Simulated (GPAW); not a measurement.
# SnSe2 (P-3m1) in GPAW: a series of runs, part 2 of 2

GPAW 26.7.0.

## (3) Equation of state, optPBE-vdW

File run.py:

```python
from ase import Atoms
from ase.eos import EquationOfState
from ase.io import Trajectory
from ase.units import GPa
from gpaw import GPAW, PW

atoms = Atoms(['Sn', 'Se', 'Se'],
              cell=[[3.811, 0.0, 0.0],
                    [-1.9055, 3.3004228138, 0.0],
                    [0.0, 0.0, 6.136]],
              scaled_positions=[[0.0, 0.0, 0.0],
                                [0.6666666667, 0.3333333333, 0.751],
                                [0.3333333333, 0.6666666667, 0.249]],
              pbc=True)

traj = Trajectory('eos.traj', 'w')
volumes, energies = [], []
for x in [0.94, 0.96, 0.98, 1.0, 1.02, 1.04, 1.06]:
    a = atoms.copy()
    a.set_cell(atoms.cell * x**(1 / 3), scale_atoms=True)
    calc = GPAW(mode=PW(600),
                xc={'name': 'optPBE-vdW', 'backend': 'libvdwxc'},
                kpts={'size': (6, 6, 3), 'gamma': True},
                occupations={'name': 'fermi-dirac', 'width': 0.05},
                nbands=24,
                convergence={'density': 1e-05, 'energy': 1e-05},
                maxiter=150,
                txt=f'eos-{x:.2f}.txt')
    a.calc = calc
    energies.append(a.get_potential_energy(force_consistent=True))
    volumes.append(a.get_volume())
    calc.write(f'eos-{x:.2f}.gpw')
    traj.write(a)
    print(f'{x:.2f} {volumes[-1]:10.4f} A^3 {energies[-1]:14.6f} eV', flush=True)

v0, e0, B = EquationOfState(volumes, energies, eos='birchmurnaghan').fit()
print(f'V0 = {v0:.4f} A^3, E0 = {e0:.6f} eV, B0 = {B / GPa:.2f} GPa')
```

Potentials or basis: GPAW PAW data sets (gpaw-data 1.2.1), pw.

The run is started by

```
> OMP_NUM_THREADS=1 python run.py
```

The log of the run:

```text
__  _  _
 | _ |_)|_||  |
 |__||  | ||/\| - 26.7.0

Input parameters:
  mode=PW(ecut=600.0),
  convergence={'density': 1e-05, 'energy': 1e-05},
  kpts=MonkhorstPack(size=(6, 6, 3), gamma=True),
  maxiter=150,
  nbands=24,
  occupations=Occupations(name='fermi-dirac', width=0.05),
  xc=XC(name='optPBE-vdW', backend='libvdwxc')

Diagonalizing LCAO Hamiltonian
Converting LCAO to pw mode

            Se

        Se

       Sn

Atoms  # Å, Bohr magnetons
|   | symbol |         x |        y |        z |    initial magnetic moments |
|---|--------|-----------|----------|----------|-----------------------------|
| 0 |     Sn |  0.000000 | 0.000000 | 0.000000 | ( 0.0000,  0.0000,  0.0000) |
| 1 |     Se |  1.879747 | 1.085272 | 4.545856 | ( 0.0000,  0.0000,  0.0000) |
| 2 |     Se | -0.000000 | 2.170545 | 1.507215 | ( 0.0000,  0.0000,  0.0000) |

Unit cell  # Å
| periodic |         x |        y |        z |  lengths |     angles |
|----------|-----------|----------|----------|----------|------------|
|      yes |  3.759494 | 0.000000 | 0.000000 | 3.759494 |  90.000000 |
|      yes | -1.879747 | 3.255817 | 0.000000 | 3.759494 |  90.000000 |
|      yes |  0.000000 | 0.000000 | 6.053071 | 6.053071 | 120.000000 |

Number of symmetries: 12
Symmetry operations  # r_c * U_cc + t_c -> r_c
|    | kind |            matrix            |
|----|------|------------------------------|
|  0 |  σ   |  1, 1, 0,  0,-1, 0,  0, 0, 1 |
[... 125 lines left out ...]
  Fourier metric: weight=20.0, sigma=0.015

occupation numbers:
  Fermi-Dirac:
    width: 0.0500  # eV

poisson solver:
  ecut: 4800.0  # eV

xc functional:
  name: vdW-optPBE with libvdwxc
  Mode: serial
  Semilocal: GGA_X_OPTPBE_VDW+LDA_C_PW with 2 nearest neighbor stencil
  Corresponding non-local functional: vdW-DF
  Local blocksize: 48 x 48 x 70
  PAW datasets: PBE

convergence criteria:
- Maximum integral of absolute [dens]ity change: 1e-05 electrons / valence electron
- Maximum [total energy] change in last 3 cyles: 1e-05 eV / valence electron
- Maximum integral of absolute [eigenst]ate change: 4e-08 eV^2 / valence electron
maximum number of iterations: 150

SCF iterations
|iter     | |      energy | eigst |  dens |
|---------|-|-------------|-------|-------|
|iter:   1| |  -66.172025 | +0.01 |       |
|iter:   2| |  -66.114737 | -2.15 | -1.19 |
|iter:   3| |  -65.930021 | -1.81 | -1.23 |
|iter:   4| |  -65.928186 | -2.81 | -1.76 |
|iter:   5| |  -65.928663 | -4.14 | -2.32 |
|iter:   6| |  -65.928722 | -4.40 | -2.59 |
|iter:   7| |  -65.928745c| -6.04 | -3.36 |
|iter:   8| |  -65.928747c| -7.23 | -3.90 |
|iter:   9| |  -65.928747c| -7.81c| -4.68 |
|iter:  10| |  -65.928747c| -8.64c| -5.55c|

Converged in 10 steps
Energy contributions relative to reference atoms: (reference = -300217.757568)

Energy contributions:
  Kinetic:          45.566961
  Coulomb:         -40.189599
  Zero:             -0.297350
  External:          0.000000
  Xc:              -71.008749
  Entropy:          -0.000022
  Spinorbit:         0.000000
  ----------------------------
  Free energy:     -65.928758
  Extrapolated:    -65.928747

dipole moment: (-6.243383, -10.813857, -20.104644)  # |e|*Ang

Fermi level: 6.022
Eigenvalues  # (at kpt = [0.000, 0.000, 0.000])
| band index |      eig [eV] | occ [0-2] |
|------------|---------------|-----------|
|          0 |       -15.994 |     2.000 |
|        ... |               |           |
|          5 |        -8.676 |     2.000 |
|          6 |        -6.762 |     2.000 |
|          7 |        -0.530 |     2.000 |
|          8 |         4.863 |     2.000 |
|          9 |         4.863 |     2.000 |
|         10 |         5.189 |     2.000 |
[... 8 lines left out ...]
|         19 |        14.684 |     0.000 |
|         20 |        15.611 |     0.000 |
|        ... |               |           |
|         23 |        16.518 |     0.000 |

Gap: 0.829 eV
Transition (v -> c):
  (s=0, k=0, n=12, [0.00, 0.00, 0.00]) -> (s=0, k=16, n=13, [0.50, 0.50, 0.33])
Direct/indirect transitions are different
Direct gap: 1.286 eV
Transition at: (s=0, k=0, n=12, [0.00, 0.00, 0.00])
# Writing to eos-0.96.gpw (mode='')
```

stdout:

```text
0.94    72.5474 A^3     -65.815141 eV
0.96    74.0909 A^3     -65.928758 eV
0.98    75.6345 A^3     -66.021800 eV
1.00    77.1781 A^3     -66.096323 eV
1.02    78.7216 A^3     -66.154146 eV
1.04    80.2652 A^3     -66.197191 eV
1.06    81.8087 A^3     -66.227289 eV
<dir> UserWarning: The minimum volume of your fit is not in your volumes.  You may not have a minimum in your dataset!
  warnings.warn(
V0 = 85.3530 A^3, E0 = -66.253447 eV, B0 = 52.27 GPa
```

eos-0.94.txt:

```text
SCF iterations
|iter     | |      energy | eigst |  dens |
|---------|-|-------------|-------|-------|
|iter:   1| |  -66.060682 | +0.02 |       |
|iter:   2| |  -66.004195 | -2.15 | -1.19 |
|iter:   3| |  -65.816840 | -1.79 | -1.23 |
|iter:   4| |  -65.814816 | -2.76 | -1.76 |
[... 34 lines left out ...]
|          9 |         5.100 |     2.000 |
|         10 |         5.438 |     2.000 |
[... 8 lines left out ...]
|         19 |        14.966 |     0.000 |
|         20 |        16.026 |     0.000 |
|        ... |               |           |
|         23 |        16.825 |     0.000 |

Gap: 0.850 eV
Transition (v -> c):
  (s=0, k=0, n=12, [0.00, 0.00, 0.00]) -> (s=0, k=16, n=13, [0.50, 0.50, 0.33])
Direct/indirect transitions are different
Direct gap: 1.395 eV
Transition at: (s=0, k=0, n=12, [0.00, 0.00, 0.00])
# Writing to eos-0.94.gpw (mode='')
```

Run time: 2.6 min. Hardware: 1 thread of Arm Neoverse V1, shared host; peak memory 0.39 GiB.

Results:

- Equilibrium volume: 28.45 Å³/atom (rough: see the caveat)
- Bulk modulus at fixed shape and positions: 52 GPa (rough)

Energy against volume, from the lowest point:
```tsv
volume (Å³/atom)	energy (meV/atom)
24.182	137.38
24.697	99.51
25.212	68.50
25.726	43.66
26.241	24.38
26.755	10.03
27.270	0.00
```

Caveat: the minimum lies near or beyond the end of the volumes run; the cell was scaled at fixed shape and fractional positions, which overstates the stiffness of a crystal with free parameters, most of all of layers and chains; the PAW data sets were made with another functional, which shifts forces and pressure a little.
